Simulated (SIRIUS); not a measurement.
Crystal: GaSe.

```xyz
8
Lattice="3.7420 0.0000 0.0000 -1.8710 3.2407 0.0000 0.0000 0.0000 15.9190" Properties=species:S:1:pos:R:3 pbc="T T T"
Se    1.8710    1.0802    6.3676
Se    0.0000    2.1604   14.3271
Se    1.8710    1.0802    1.5919
Se    0.0000    2.1604    9.5514
Ga    1.8710    1.0802   13.1013
Ga    0.0000    2.1604    5.1418
Ga    1.8710    1.0802   10.7772
Ga    0.0000    2.1604    2.8177
```

Base run:

| Quantity | Value |
| --- | --- |
| Program | SIRIUS 7.12.0 |
| Functional | PBEsol |
| Potentials or basis | all-electron FP-LAPW |
| Cutoff | 206 eV |
| Basis | apw+lo standard |
| k mesh | 8 × 8 × 2 |
| Occupations | fermi-dirac, width 0.05 eV |
| Spin | no spin polarisation |

Its results: band gap on the k mesh 1.12 eV, direct; largest force 1.227 eV/Å.

Task: The run is repeated on the same cell with these changes: functional from PBEsol to PBE. What comes out?

Result: Band gap on the k mesh 1.22 eV, direct; largest force 1.231 eV/Å.

Caveats: forces of over 1 eV/Å show positions far from the minimum, so gaps and moduli don't describe the material at rest.

Wall time of the runs with 8 atoms in the input: PBEsol band structure, 26 min; PBE band structure, 37 min. They ran on one thread of Arm Neoverse V2. This isn't a like-for-like benchmark. The hosts were shared with other jobs, which can slow a run.
